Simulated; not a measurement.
NiS:

```
Ni S
1.0
     3.42500    0.00000    0.00000
    -1.71250    2.96614    0.00000
     0.00000    0.00000    5.34000
Ni S
2 2
Direct
  0.00000 0.00000 0.50000
  0.00000 0.00000 0.00000
  0.66667 0.33333 0.75000
  0.33333 0.66667 0.25000
```

Program: an electronic-structure code. Alike in all runs: task band structure; potentials or basis built-in PAW; spin collinear, ferromagnetic start; cell as given; k mesh 9 × 9 × 5; cutoff (eV) 420; smearing fermi-dirac 0.05 eV.

Order these runs on this cell by their pressure, lowest first.
A. level PBEsol+U; U Ni d U = 3 eV; hubbard projectors ortho-atomic (the default); double counting fll (the default)
B. level PBEsol
C. level PBEsol+U; U Ni d U = 2 eV; hubbard projectors ortho-atomic (the default); double counting fll (the default)
D. level PBEsol+U; U Ni d U = 1 eV; hubbard projectors ortho-atomic (the default); double counting fll (the default)

B (-8.5 GPa), D (-6.0 GPa), C (-3.1 GPa), A (-0.8 GPa).

Caveats: the PAW data sets come from PBE, with cores solved anew for the run's functional, which leaves a small shift of forces and pressure; the starting moments weren't kept; the magnetic or orbital state may not be the lowest (some runs).

Wall time of the runs with 4 atoms in the input: PBEsol band structure, 16 s; PBEsol+U band structure (3 runs), 57 s to 1.7 min each. They ran on 2 threads of Arm Neoverse V1. The times give a sense of scale, and aren't a controlled comparison. The hosts were shared, so the times are rough. The program was a development build.
